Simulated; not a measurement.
# VRu under changes of volume

One of the cells (13.365 Å³/atom); the others are scaled copies at fixed shape and fractional positions:

```xyz
2
Lattice="2.9900 0.0000 0.0000 0.0000 2.9900 0.0000 0.0000 0.0000 2.9900" Properties=species:S:1:pos:R:3 pbc="T T T"
Ru    0.0000    0.0000    0.0000
V     1.4950    1.4950    1.4950
```

- Program: an electronic-structure code
- Functional: PBEsol
- Potentials or basis: built-in PAW
- Cutoff: 420 eV (not typed: the program's choice for these potentials)
- k mesh: 9 × 9 × 9
- Occupations: fermi-dirac, width 0.05 eV
- Spin: collinear spin, ferromagnetic start
- Starting moments: [1.0, 2.0] μB

```csv
volume (Å³/atom),energy over the lowest point (meV/atom),pressure (GPa),moment (μB per cell)
12.564,21.41,13.0,0.00
12.831,?,?,?
13.098,0.00,0.5,0.28
13.365,3.47,-4.7,0.41
13.633,15.11,-9.3,0.50
13.900,33.93,-13.4,0.59
14.167,59.16,-17.0,0.65
```

Task: What does the run at 12.831 Å³/atom give?

Result: Energy over the lowest point 5.55 meV/atom; pressure 6.3 GPa; moment 0.15 μB per cell.

Worked out: A Birch-Murnaghan fit of order 3 (a polynomial in V^(-2/3)) to the other rows has its minimum at 13.12 Å³/atom with B0 = V·E''(V) = 265 GPa and B' = 4.7. It gives 5.60 meV/atom at 12.831 Å³/atom, against the run's 5.55, and -dE/dV = 6.3 GPa, against 6.3. A parabola through the other rows of the moment, of slope 0.538 μB per Å³/atom there, gives 0.15 μB, against the run's 0.15.

Energies are extrapolated to zero smearing.

Caveats: the PAW data sets come from PBE, with cores solved anew for the run's functional, which leaves a small shift of forces and pressure; the starting moments weren't kept (some runs).

Timing: 7 timed runs behind this (PBEsol single point; inputs of 2 atoms) took 2 to 4.6 s of wall time each (median 4 s), on 2 threads of Arm Neoverse V2. Launch command: `dft run input.yaml --threads 2 --pin off --max-ram 5632MiB --backend cpu --events-out ev --progress --plain --runs-dir out`. The hosts were shared, and the program was a development build.
